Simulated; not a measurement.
What moves the field gradients of Cu2O with nitrogen replacing O?

Cell of run 1: a supercell of Cu2O (cuprite type, Pn-3m) built from an entry of the Crystallography Open Database (COD) (the entry's cell lengths or inner coordinates differ somewhat from later room-temperature determinations), with all atoms left at the host's positions.

Space group I-43m (No. 217); a = 8.5200 Å.

```csv
site,Wyckoff,site symmetry,x,y,z
Cu1,8c,.3m,0.1250,0.1250,0.1250
Cu2,24g,..m,0.1250,0.1250,0.6250
N,2a,-43m,0.0000,0.0000,0.0000
O18,6b,-42.m,0.0000,0.0000,0.5000
O21,8c,.3m,0.2500,0.2500,0.2500
```

One atom of each set is listed; the run and its k-mesh use a cell of 24 atoms with edges of 7.38, 7.38, 7.38 Å.

Relaxed positions (PBE, cell held):

Cu1 (0.1225, 0.1225, 0.1225)
Cu2 (0.1255, 0.1255, 0.6247)
N (0.0000, 0.0000, 0.0000)
O18 (0.0000, 0.0000, 0.5000)
O21 (0.2489, 0.2489, 0.2489)

All runs are DFT with the program (plane waves and PAW, scalar-relativistic unless spin–orbit coupling is named, Γ-centred meshes, Fermi–Dirac smearing where given) in this cell, at cell charge -1.

Run 1: PBE, atoms at the host's positions; 420 eV, 3×3×3 k-points, smearing 0.01 eV.
Run 2: PBE, atoms relaxed; 420 eV, 3×3×3 k-points, smearing 0.01 eV.
Run 3: r2SCAN, at the relaxed atoms; 500 eV, 3×3×3 k-points, smearing 0.01 eV.

| run | Cu1 V_zz (η) | Cu2 V_zz (η) | O18 V_zz (η) | O21 V_zz (η) |
| --- | --- | --- | --- | --- |
| 1 | -7.09 (0.00) | -5.82 (0.26) | -0.77 (0.00) | -1.29 (0.00) |
| 2 | ? | ? | ? | ? |
| 3 | -9.31 (0.00) | -8.33 (0.19) | -0.85 (0.00) | -1.25 (0.00) |

V_zz in 10²¹ V/m²; 4 of the 5 sets of like atoms are followed.

(1) Estimate the row of run 2.

## Answers

(1) Cu1: -6.97 (0.00); Cu2: -5.78 (0.26); O18: -0.85 (0.00); O21: -1.24 (0.00). It lies nearest to run 1, from whose tensors on these sites it differs by 0.12 at most (largest principal value of the difference, on Cu1). Taken one at a time, the functional (r2SCAN with its higher cutoff) moves the tensors on these sites by up to 2.54 (largest principal value of the change, on Cu2), the positions of the atoms (as given or relaxed) by 0.12 (Cu1). The defect's own atom has next to no gradient in any run.

The defect repeats with the cell of 24 atoms, so it feels its images: sites between two images don't show the values beside a lone defect, and zeros or small values of η there can come from the images' arrangement. Cu carries a gradient in the pure host already, so the values there aren't the defect's effect alone. A uniform background compensates the cell's charge. Semilocal functionals underestimate gradients at Cu(I) with two or three neighbours, in Cu₂O by a fifth to nearly a half. The relaxation keeps the site symmetry -43m of the start, so the impurity can't leave its site; a start off the site could end lower. In runs 1, 2, 3 the gap is small for the k-mesh or the smearing, and small gradients can still move by 0.1 × 10²¹ V/m² or more. In run 1 the atoms aren't at the calculated equilibrium (largest force 0.81 eV/Å).

Time and hardware: 3 timed runs behind this (inputs of 24 atoms) took 55 s to 2 min of wall time each, on one thread of Arm Neoverse V2. Launch command: `dft run input.yaml --threads 1 --pin off --max-ram 3072MiB --backend cpu --events-out ev --progress --plain --runs-dir out`. The machines were shared, and the program was a development build.
